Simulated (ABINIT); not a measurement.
# FeO (I4/mmm) in ABINIT: equation of state

How stiff is FeO in PBEsol, and what volume does it want? The cell is scaled to several volumes.

Everything below comes from runs of ABINIT 10.8.3 (patched build). Logs are shortened: lines on timing, memory, paths and dates and some standing lists are left out, and cuts for length are marked. The log counts tension as positive stress, the text compression.

**1. Starting point**

It takes space group I4/mmm (No. 139, tetragonal). Conventional cell: a = 3.204 Å, b = 3.204 Å, c = 4.167 Å, α = 90.00°, β = 90.00°, γ = 90.00°. Fe (site symmetry 4/mmm) is surrounded by 6 O at 2.08 to 2.27 Å. O (site symmetry 4/mmm) is surrounded by 6 Fe at 2.08 to 2.27 Å.

The cell comes from a database or a generator and needn't be the stable form of this composition.

**2. Equation of state, PBEsol, collinear spin, ferromagnetic start**

Input file run.abi:

```
# Datasets: one volume each
ndtset 7
scalecart1 3*0.9795861087
scalecart2 3*0.9864848297
scalecart3 3*0.9932883884
scalecart4 3*1.0000000000
scalecart5 3*1.0066227096
scalecart6 3*1.0131594038
scalecart7 3*1.0196128224

# Pseudopotentials
pp_dirpath "./"
pseudos "Fe.GGA_PBE-JTH.xml, O.GGA_PBE-JTH.xml"

# Structure
acell 3.0779853735 3.0779853735 3.0779853735 Angstrom
rprim
    -0.5205039071     0.5205039071     0.6768687948
     0.5205039071    -0.5205039071     0.6768687948
     0.5205039071     0.5205039071    -0.6768687948
ntypat 2
znucl 26 8
natom 2
typat 1 2
xred
     0.0000000000     0.0000000000     0.0000000000
     0.5000000000     0.5000000000     0.0000000000

# Plane-wave basis
ecut 26.0
pawecutdg 48.0
pawxcdev 0

# k points
kptopt 1
ngkpt 12 12 12
nshiftk 1
shiftk 0.0 0.0 0.0

# Exchange and correlation
ixc -116133

# Bands and occupations
nband 16
occopt 3
tsmear 0.05 eV

# Spin
nsppol 2
spinat
     0.0000000000     0.0000000000     3.0000000000
     0.0000000000     0.0000000000     0.0000000000

# SCF cycle
nstep 100
tolvrs 1.0e-9

# Output
iomode 3
prtwf 0
prtden 0
prteig 0
prtebands 0
enunit 1
```

Potentials or basis: JTH PAW PBE v2.0.

Run with:

```
mpirun --bind-to none -np 4 abinit run.abi > log 2>&1
```

run.abo:

```text
.Version 10.8.3 of ABINIT
 DATASET    1 : space group I4/m m m (#139); Bravais tI (body-center tetrag.)
================================================================================
 Values of the parameters that define the memory need for DATASET  1.
     intxc =       0    ionmov =       0      iscf =      17    lmnmax =      18
     lnmax =       6     mgfft =      30  mpssoang =       3    mqgrid =    3001
     natom =       2  nloc_mem =       2    nspden =       2   nspinor =       1
    nsppol =       2      nsym =      16    n1xccc =       1    ntypat =       2
    occopt =       3   xclevel =       2
       mpw =         881          nfft =       27000          nkpt =         163
Pmy_natom=         1
 PAW method is used; the additional fine FFT grid is defined by:
   mgfftf=        36    nfftf =     46656
================================================================================
================================================================================
[... 77 lines left out ...]
================================================================================
 Values of the parameters that define the memory need for DATASET  7.
     intxc =       0    ionmov =       0      iscf =      17    lmnmax =      18
     lnmax =       6     mgfft =      30  mpssoang =       3    mqgrid =    3001
     natom =       2  nloc_mem =       2    nspden =       2   nspinor =       1
    nsppol =       2      nsym =      16    n1xccc =       1    ntypat =       2
    occopt =       3   xclevel =       2
       mpw =         980          nfft =       27000          nkpt =         163
Pmy_natom=         1
 PAW method is used; the additional fine FFT grid is defined by:
   mgfftf=        40    nfftf =     64000
================================================================================
================================================================================

--------------------------------------------------------------------------------
------------- Echo of variables that govern the present computation ------------
--------------------------------------------------------------------------------
 -outvars: echo values of preprocessed input variables --------
            acell      5.8165493755E+00  5.8165493755E+00  5.8165493755E+00 Bohr
              amu      5.58470000E+01  1.59994000E+01
             ecut      2.60000000E+01 Hartree
           enunit           1
                       outvar_i_n : Printing only first  50 k-points.
              ixc     -116133
           jdtset        1    2    3    4    5    6    7
                       outvar_i_n : Printing only first  50 k-points.
         kptrlatt       12    0    0      0   12    0      0    0   12
          kptrlen1     6.83737316E+01
          kptrlen2     6.88552526E+01
          kptrlen3     6.93301315E+01
          kptrlen4     6.97985925E+01
          kptrlen5     7.02608483E+01
          kptrlen6     7.07171004E+01
          kptrlen7     7.11675399E+01
            natom           2
            nband          16
           ndtset           7
            ngfft          30      30      30
          ngfftdg1         36      36      36
          ngfftdg2         36      36      36
          ngfftdg3         40      40      40
          ngfftdg4         40      40      40
          ngfftdg5         40      40      40
          ngfftdg6         40      40      40
          ngfftdg7         40      40      40
             nkpt         163
           nspden           2
           nsppol           2
            nstep         100
             nsym          16
           ntypat           2
                       prtocc : prtvol=0, do not print more k-points.
                       1.000000  1.000000  1.000000  1.000000  1.000000  1.000000
                       1.000000  1.000000  1.000000  1.000000  1.000000  0.000000
                       0.000000  0.000000  0.000000  0.000000
                       1.000000  1.000000  1.000000  1.000000  1.000000  1.000000
                       1.000000  1.000000  1.000000  1.000000  1.000000  0.000000
                       0.000000  0.000000  0.000000  0.000000
                       1.000000  1.000000  1.000000  1.000000  1.000000  1.000000
                       1.000000  1.000000  1.000000  1.000000  1.000000  0.000000
                       0.000000  0.000000  0.000000  0.000000
                       1.000000  1.000000  1.000000  1.000000  1.000000  1.000000
                       1.000000  1.000000  1.000000  1.000000  1.000000  0.000000
                       0.000000  0.000000  0.000000  0.000000
                       1.000000  1.000000  1.000000  1.000000  1.000000  1.000000
[... 168 lines left out ...]
                       0.0000000000E+00  0.0000000000E+00  0.0000000000E+00
           tolvrs      1.00000000E-09
           tsmear      1.83746611E-03 Hartree
            typat      1  2
           useylm           1
                       outvars : Printing only first  50 k-points.
           xangst1     0.0000000000E+00  0.0000000000E+00  0.0000000000E+00
                      -3.2337696609E-17 -3.2337696609E-17  2.0408621072E+00
           xangst2     0.0000000000E+00  0.0000000000E+00  0.0000000000E+00
                      -8.7340173449E-18  5.0802594933E-17  2.0552348491E+00
           xangst3     0.0000000000E+00  0.0000000000E+00  0.0000000000E+00
                       2.3122757049E-17  2.3122757049E-17  2.0694093306E+00
           xangst4     0.0000000000E+00  0.0000000000E+00  0.0000000000E+00
                       3.7842365082E-17  3.7842365082E-17  2.0833922502E+00
           xangst5     0.0000000000E+00  0.0000000000E+00  0.0000000000E+00
                      -5.7706395590E-18  5.0184063936E-17  2.0971899520E+00
           xangst6     0.0000000000E+00  0.0000000000E+00  0.0000000000E+00
                      -1.0026322245E-18 -1.0026322245E-18  2.1108084501E+00
           xangst7     0.0000000000E+00  0.0000000000E+00  0.0000000000E+00
                      -1.8625001417E-17 -1.8625001417E-17  2.1242534524E+00
            xcart1     0.0000000000E+00  0.0000000000E+00  0.0000000000E+00
                      -6.1109390134E-17 -6.1109390134E-17  3.8566704434E+00
            xcart2     0.0000000000E+00  0.0000000000E+00  0.0000000000E+00
                      -1.6504900761E-17  9.6002990908E-17  3.8838309892E+00
            xcart3     0.0000000000E+00  0.0000000000E+00  0.0000000000E+00
                       4.3695678099E-17  4.3695678099E-17  3.9106168772E+00
            xcart4     0.0000000000E+00  0.0000000000E+00  0.0000000000E+00
                       7.1511705961E-17  7.1511705961E-17  3.9370407657E+00
            xcart5     0.0000000000E+00  0.0000000000E+00  0.0000000000E+00
                      -1.0904928338E-17  9.4834136724E-17  3.9631146433E+00
            xcart6     0.0000000000E+00  0.0000000000E+00  0.0000000000E+00
                      -1.8947003093E-18 -1.8947003093E-18  3.9888498749E+00
            xcart7     0.0000000000E+00  0.0000000000E+00  0.0000000000E+00
                      -3.5196151773E-17 -3.5196151773E-17  4.0142572470E+00
             xred      0.0000000000E+00  0.0000000000E+00  0.0000000000E+00
                       5.0000000000E-01  5.0000000000E-01 -2.0605156563E-17
            znucl       26.00000    8.00000

================================================================================

 chkinp: Checking input parameters for consistency, jdtset=   1.

 chkinp: Checking input parameters for consistency, jdtset=   2.
[... 42 lines left out ...]
 getcut: wavevector=  0.0000  0.0000  0.0000  ngfft=  36  36  36
         ecut(hartree)=     48.000   => boxcut(ratio)=   2.02662

--- Pseudopotential description ------------------------------------------------
- pspini: atom type   1  psp file is ./Fe.GGA_PBE-JTH.xml
 Pseudopotential format is: paw10
 basis_size (lnmax)=  6 (lmn_size= 18), orbitals=   0   0   1   1   2   2
 Spheres core radius: rc_sph= 2.11531574
 Shapefunction is SIN type: shapef(r)=[sin(pi*r/rshp)/(pi*r/rshp)]**2
 Radius for shape functions =  1.80687083
 Compensation charge density is not taken into account in XC energy/potential

- pspini: atom type   2  psp file is ./O.GGA_PBE-JTH.xml
 Pseudopotential format is: paw10
 basis_size (lnmax)=  4 (lmn_size=  8), orbitals=   0   0   1   1
 Spheres core radius: rc_sph= 1.41465230
 Shapefunction is SIN type: shapef(r)=[sin(pi*r/rshp)/(pi*r/rshp)]**2
 Radius for shape functions =  1.20231231
 Compensation charge density is not taken into account in XC energy/potential

   7.84782077E+02                                ecore*ucvol(ha*bohr**3)
--------------------------------------------------------------------------------

================================================================================

--- !BeginCycle
iteration_state: {dtset: 1, }
solver: {iscf: 17, nstep: 100, nline: 4, wfoptalg: 10, }
tolerances: {tolvrs: 1.00E-09, }
...
[... 1367 lines left out ...]
-Cartesian components of stress tensor (GPa)         [Pressure= -2.2855E+01 GPa]
- sigma(1 1)=  2.26997912E+01  sigma(3 2)=  0.00000000E+00
- sigma(2 2)=  2.26997912E+01  sigma(3 1)=  0.00000000E+00
- sigma(3 3)=  2.31643174E+01  sigma(2 1)=  0.00000000E+00

== END DATASET(S) ==============================================================
================================================================================

 -outvars: echo values of variables after computation  --------
            acell      5.8165493755E+00  5.8165493755E+00  5.8165493755E+00 Bohr
           etotal1    -1.4043743583E+02
           etotal2    -1.4043658759E+02
           etotal3    -1.4043542249E+02
           etotal4    -1.4043396994E+02
           etotal5    -1.4043226488E+02
           etotal6    -1.4043034010E+02
           etotal7    -1.4042822523E+02
            fcart1    -0.0000000000E+00 -0.0000000000E+00 -0.0000000000E+00
                      -0.0000000000E+00 -0.0000000000E+00 -0.0000000000E+00
            fcart2    -0.0000000000E+00 -0.0000000000E+00 -0.0000000000E+00
                      -0.0000000000E+00 -0.0000000000E+00 -0.0000000000E+00
            fcart3    -0.0000000000E+00 -0.0000000000E+00 -0.0000000000E+00
                      -0.0000000000E+00 -0.0000000000E+00 -0.0000000000E+00
            fcart4    -0.0000000000E+00 -0.0000000000E+00 -0.0000000000E+00
                      -0.0000000000E+00 -0.0000000000E+00 -0.0000000000E+00
            fcart5    -0.0000000000E+00 -0.0000000000E+00 -0.0000000000E+00
                      -0.0000000000E+00 -0.0000000000E+00 -0.0000000000E+00
[... 38 lines left out ...]
                       0.0000000000E+00  0.0000000000E+00  0.0000000000E+00
           xangst1     0.0000000000E+00  0.0000000000E+00  0.0000000000E+00
                      -3.2337696609E-17 -3.2337696609E-17  2.0408621072E+00
           xangst2     0.0000000000E+00  0.0000000000E+00  0.0000000000E+00
                      -8.7340173449E-18  5.0802594933E-17  2.0552348491E+00
           xangst3     0.0000000000E+00  0.0000000000E+00  0.0000000000E+00
                       2.3122757049E-17  2.3122757049E-17  2.0694093306E+00
           xangst4     0.0000000000E+00  0.0000000000E+00  0.0000000000E+00
                       3.7842365082E-17  3.7842365082E-17  2.0833922502E+00
           xangst5     0.0000000000E+00  0.0000000000E+00  0.0000000000E+00
                      -5.7706395590E-18  5.0184063936E-17  2.0971899520E+00
           xangst6     0.0000000000E+00  0.0000000000E+00  0.0000000000E+00
                      -1.0026322245E-18 -1.0026322245E-18  2.1108084501E+00
           xangst7     0.0000000000E+00  0.0000000000E+00  0.0000000000E+00
                      -1.8625001417E-17 -1.8625001417E-17  2.1242534524E+00
             xred      0.0000000000E+00  0.0000000000E+00  0.0000000000E+00
                       5.0000000000E-01  5.0000000000E-01 -2.0605156563E-17
 Calculation completed.
```

Run time: 9.5 min. Hardware: 4 MPI ranks of Arm Neoverse V1, shared host; peak memory 0.72 GiB.

What came out:

```
Equilibrium volume                        : 9.70 Å³/atom (rough: see the caveat)
Bulk modulus at fixed shape and positions : 208 GPa (rough)
```

Energy against volume, from the lowest point:
| volume (Å³/atom) | energy (meV/atom) |
| --- | --- |
| 10.053 | 0.00 |
| 10.267 | 11.54 |
| 10.481 | 27.39 |
| 10.695 | 47.16 |
| 10.909 | 70.35 |
| 11.123 | 96.54 |
| 11.337 | 125.32 |

Caveat: pressures at fixed basis lie under the slope of the energies; the minimum lies near or beyond the end of the volumes run; the cell was scaled at fixed shape and fractional positions, which overstates the stiffness of a crystal with free parameters, most of all of layers and chains; the PAW data sets were made with another functional, which shifts forces and pressure a little.
